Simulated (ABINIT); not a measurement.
YN:

```
Y N
1.0
     0.00000    2.64799    2.64799
     2.64799    0.00000    2.64799
     2.64799    2.64799    0.00000
Y N
1 1
Cartesian
  0.0000 0.0000 0.0000
  1.3240 1.3240 1.3240
```

The cell comes from a database or a generator and needn't be the stable form of this composition.

```yaml
Program: ABINIT 10.8.3 (patched build)
Task: single point
Functional: PBE
Potentials_or_basis: JTH PAW PBE v2.0
Cutoff: 707 eV
k_mesh: 9 × 9 × 9
Occupations: fermi-dirac, width 0.05 eV
Spin: no spin polarisation
```

On this cell: pressure -1.1 GPa; largest force zero by symmetry; band gap on the k mesh 2.10 eV, indirect (least direct gap 2.32 eV).

The same run follows on a disturbed copy (atoms moved at random, drawn with an rms of 0.05 Å):

```xyz
2
Lattice="0.0000 2.6480 2.6480 2.6480 0.0000 2.6480 2.6480 2.6480 0.0000" Properties=species:S:1:pos:R:3 pbc="T T T"
Y    -0.0097   -0.0061    0.0304
N     1.3345    1.3129    1.3445
```

Question: What does the disturbed cell give?

Answer: The energy moves by +1.0 meV/atom; pressure -1.1 GPa; largest force 0.175 eV/Å; band gap on the k mesh 2.10 eV, indirect (least direct gap 2.31 eV).

Forces on the atoms (eV/Å):
```
Y    0.154 -0.033 -0.076
N   -0.154  0.033  0.076
```

Stress tensor (GPa, compression positive):
```
-1.09  0.24  0.11
 0.24 -1.08 -0.49
 0.11 -0.49 -1.08
```

Caveats: an odd mesh through Γ misses points on the zone boundary, where band edges often lie.

Cost: of two timed runs behind this (PBE single point; inputs of 2 atoms), the shorter took 27 s of wall time and the longer 4.2 min, on one thread of Arm Neoverse V2. Launch command: `abinit run.abi > log 2>&1`. The hosts were shared with other jobs, which can slow a run.
